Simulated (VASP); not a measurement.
A run of VASP 6.6.1:

The input INCAR:

```
PREC = Accurate
ENCUT = 520
EDIFF = 1E-7
ISMEAR = -1
SIGMA = 0.05
LREAL = F
LASPH = T
NELM = 60
ALGO = Normal
ISIF = 2
LWAVE = F
LCHARG = T
GGA = PE
LELF = T
LVHAR = T
NBANDS = 36
```

The input KPOINTS:

```
Automatic mesh
0
Gamma
  9 9 9
```

POSCAR

```
SnGe3
1.0
   -2.1820020000      2.1820020000      4.4496620000
    2.1820020000     -2.1820020000      4.4496620000
    2.1820020000      2.1820020000     -4.4496620000
Sn Ge
1 3
Direct
    0.0000000000      0.0000000000      0.0000000000
    0.5000000000      0.5000000000      0.0000000000
    0.2500000000      0.7500000000      0.5000000000
    0.7500000000      0.2500000000      0.5000000000
```

Potentials or basis: VASP PAW PBE potentials, release 64 (Sn_d, Ge_d).

Run with:

```console
$ cat potpaw_PBE.64/Sn_d/POTCAR potpaw_PBE.64/Ge_d/POTCAR > POTCAR
$ mpirun -np 1 vasp_std > vasp.out
```

Hardware: 1 thread of Intel(R) Xeon(R) Platinum 8488C (Sapphire Rapids), with other jobs on the host.

**Question.** Estimate the wall time of this run.

**Answer.** It took 3.5 min on 1 thread of Intel(R) Xeon(R) Platinum 8488C (Sapphire Rapids), on a shared host, peak memory 0.36 GiB. Counts: scf iterations 14, k points 75.
